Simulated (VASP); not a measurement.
Write the native input for VASP 6.6.1 that does the following.

```yaml
Task: single point
Functional: PBE
Potentials_or_basis: VASP PAW PBE potentials, release 64 (Li_sv, F)
Cutoff: 520 eV
k_mesh: 8 × 8 × 8
Occupations: gaussian, width 0.1 eV
Spin: no spin polarisation
Dipole_correction: no
Further_INCAR_settings: ALGO = Normal; EDIFF = 1e-06; NBANDS = 16
```

The structure of LiF2 lies in POSCAR:

```
LiF2
1.0
    0.0000000000      2.4622933445      2.4622933445
    2.4622933445      0.0000000000      2.4622933445
    2.4622933445      2.4622933445      0.0000000000
Li F
1 2
Direct
    0.0000000000      0.0000000000      0.0000000000
    0.2500000000      0.2500000000      0.2500000000
    0.7500000000      0.7500000000      0.7500000000
```

The cell isn't the ideal one: O -> F on all its sites, cell and atoms relaxed.

The input as run:

INCAR

```
PREC = Accurate
ENCUT = 520
EDIFF = 1E-6
ISMEAR = 0
SIGMA = 0.1
LREAL = F
LASPH = T
NELM = 100
ALGO = Normal
ISIF = 2
LWAVE = F
LCHARG = F
GGA = PE
NBANDS = 16
```

KPOINTS

```
regular mesh
0
Gamma
  8 8 8
```

Potentials or basis: VASP PAW PBE potentials, release 64 (Li_sv, F).

Command:

```bash
$ cat potpaw_PBE.64/Li_sv/POTCAR potpaw_PBE.64/F/POTCAR > POTCAR
$ mpirun -np 1 vasp_std > vasp.out
```

It gave:

```json
{
 "Band gap on the k mesh": "none (metal or under the smearing width)"
}
```

Caveat: an odd number of electrons without spin polarisation forces a metal; a magnetic or distorted state may lie lower.

Wall time 6.8 s on 1 thread of Intel(R) Xeon(R) 6975P-C (Granite Rapids), with other jobs on the host, peak memory 0.14 GiB.
